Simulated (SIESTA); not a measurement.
HgF2:

```
CELL_PARAMETERS angstrom
0.00000 2.77000 2.77000
2.77000 0.00000 2.77000
2.77000 2.77000 0.00000
ATOMIC_POSITIONS crystal
Hg 0.00000 0.00000 0.00000
F 0.75000 0.75000 0.75000
F 0.25000 0.25000 0.25000
```

Base run:

| Property | Result |
| --- | --- |
| Program | SIESTA 5.4.2 |
| Functional | PBEsol |
| Potentials or basis | PseudoDojo 0.4 standard (PBEsol files) |
| Basis | DZP (energy shift 0.003 Ry; two zetas on semicore shells) |
| Grid cutoff | 800 Ry |
| Energy shift | 0.003 Ry |
| k mesh | 8 × 8 × 8 |
| Occupations | fermi-dirac, width 0.05 eV |
| Spin | no spin polarisation |

Its results: band gap on the k mesh 1.19 eV, direct; pressure -0.8 GPa.

Question: The run is repeated on the same cell with these changes: functional from PBEsol to BLYP; potentials or basis from PseudoDojo 0.4 standard (PBEsol files) to PseudoDojo 0.4 standard (PBE files). What comes out?

Answer: Band gap on the k mesh 1.35 eV, direct; pressure 8.6 GPa.

Caveats: short orbitals over semicore shells can move pressures by several GPa; the valence orbitals were made in a potential fitted to the semicore shell under them, which widens gaps by tenths of an eV or more; spin-orbit coupling is left out, which moves the levels of the heavy elements; the basis of atomic orbitals isn't converged, which shifts pressures, moduli and gaps; the potentials were made for another functional, which shifts forces and pressure (some runs).

Not every run made on this cell is shown here.

Wall-clock times with 3 atoms in the input: BLYP band structure, 22 s on one thread of Arm Neoverse V2; PBEsol band structure, 23 s on one thread of Arm Neoverse V1. Launch command of the longer: `siesta HgF2.fdf > HgF2.out 2>&1`. The times give a sense of scale, and aren't a controlled comparison. The hosts were shared with other jobs.
